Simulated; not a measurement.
EuAl2Si2:

```
Eu Si Al
1.0
     4.18100    0.00000    0.00000
    -2.09050    3.62085    0.00000
     0.00000    0.00000    7.25900
Eu Si Al
1 2 2
Direct
  0.00000 0.00000 0.00000
  0.66667 0.33333 0.73830
  0.33333 0.66667 0.26170
  0.66667 0.33333 0.37020
  0.33333 0.66667 0.62980
```

- Program: an electronic-structure code
- Task: single point
- Functional: PBE
- Potentials or basis: built-in PAW
- Cutoff: 420 eV (not typed: the program's choice for these potentials)
- k mesh: 7 × 7 × 4
- Occupations: fermi-dirac, width 0.05 eV
- Spin: collinear spin, ferromagnetic start
- Starting moments: [7.0, 0.0, 0.0, 0.0, 0.0] μB

On this cell: pressure -1.8 GPa; largest force 0.418 eV/Å; net moment 6.87 μB per cell; site moments Eu +6.69; Si -0.03; Al -0.01 μB; band gap on the k mesh none (metal or under the smearing width).

The same run follows on a disturbed copy (atoms moved at random, drawn with an rms of 0.05 Å):

```xyz
5
Lattice="4.1810 0.0000 0.0000 -2.0905 3.6209 0.0000 0.0000 0.0000 7.2590" Properties=species:S:1:pos:R:3 pbc="T T T"
Eu    0.0093   -0.0448    0.0425
Si    2.0436    1.1794    5.3422
Si    0.0121    2.4140    1.9192
Al    2.1008    1.2300    2.7372
Al   -0.0127    2.4453    4.5983
```

Question: What does the disturbed cell give?

Answer: The energy (extrapolated to zero smearing) moves by +3.1 meV/atom; pressure -1.6 GPa; largest force 0.457 eV/Å; net moment 6.86 μB per cell; site moments Eu +6.69; Si -0.03; Al -0.01, -0.00 μB; band gap on the k mesh none (metal or under the smearing width).

Forces on the atoms (eV/Å):
```
Eu  -0.077  0.128 -0.092
Si   0.258  0.355 -0.068
Si  -0.020  0.047  0.455
Al  -0.002 -0.133 -0.176
Al  -0.160 -0.397 -0.119
```

Stress tensor (GPa, compression positive):
```
-0.77 -0.14  0.03
-0.14 -0.29  0.11
 0.03  0.11 -3.63
```

Caveats: spin-orbit coupling is left out, which moves the levels of the heavy elements; without U or exact exchange the f levels are misplaced, which can close gaps and shift moments and volumes.

Cost: of two timed runs behind this (PBE single point; inputs of 5 atoms), the shorter took 10 s of wall time and the longer 52 s, on 2 threads of Arm Neoverse V1. Launch command: `dft run input.yaml --threads 2 --pin off --max-ram 5120MiB --backend cpu --events-out ev --progress --plain --runs-dir out`. The hosts were shared, and the program was a development build.
